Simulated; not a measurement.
**Polymorphs of YRh2**

The calculation used DFT PBE, scalar-relativistic, plane waves, PAW. Settings: cutoff 420 eV, Γ-centred meshes no coarser than 0.19 Å⁻¹ for metals and 0.3 Å⁻¹ for insulators (2π included), Gaussian smearing.

Temperature and zero-point effects are left out. The comparison covers the computed candidates alone. The k mesh leaves about 4 meV/atom of noise in metals. No run is spin-polarised.

```csv
#,started from,space group,atoms,V (Å³/atom),ΔE (meV/atom),gap on mesh (eV)
1,database cell,Fd-3m (No. 227),6,17.9,0,0.00
2,"AlB2 type, changed",P6/mmm (No. 191),3,18.8,250,0.00
3,"anatase type, changed",I4_1/amd (No. 141),6,19.1,648,0.00
4,3R molybdenite type,R3m (No. 160),3,18.6,801,0.00
5,fluorite type,Fm-3m (No. 225),3,20.7,821,0.00
```

The lowest structure: Space group Fd-3m (No. 227), cubic, a = 7.546 Å. Y is coordinated by 12 Rh at 3.13 Å and 4 Y at 3.27 Å; Rh is coordinated by 6 Rh at 2.67 Å and 6 Y at 3.13 Å. Its energy against the elements is -0.74 eV/atom. Energies over the elements count from the lowest elemental structures computed at the same level, with no empirical corrections.

Space group Fd-3m:1 (No. 227). a = 7.546 Å, b = 7.546 Å, c = 7.546 Å, α = 90.00°, β = 90.00°, γ = 90.00°
```csv
atom,site,symmetry,x,y,z
Y,8a,-43m,0.5000,0.0000,0.5000
Rh,16d,.-3m,0.1250,0.6250,0.1250
```

The second: Space group P6/mmm (No. 191), hexagonal, a = 4.445 Å, c = 3.297 Å. Around Y lie 12 Rh at 3.05 Å and 2 Y at 3.30 Å; around Rh lie 3 Rh at 2.57 Å, 6 Y at 3.05 Å and 2 Rh at 3.30 Å.

Cost: 12 of the runs behind this took 2.7 s to 8.6 min of wall time each (median 29 s), on 1 to 4 threads of various Arm Neoverse and Intel Xeon processors (where recorded). Launch command of the longest: `dft run input.yaml --threads 1 --pin off --max-ram 2560MiB --backend cpu --events-out ev --progress --plain --runs-dir out`. Some hosts were shared, so the times are rough. The program was a development build.
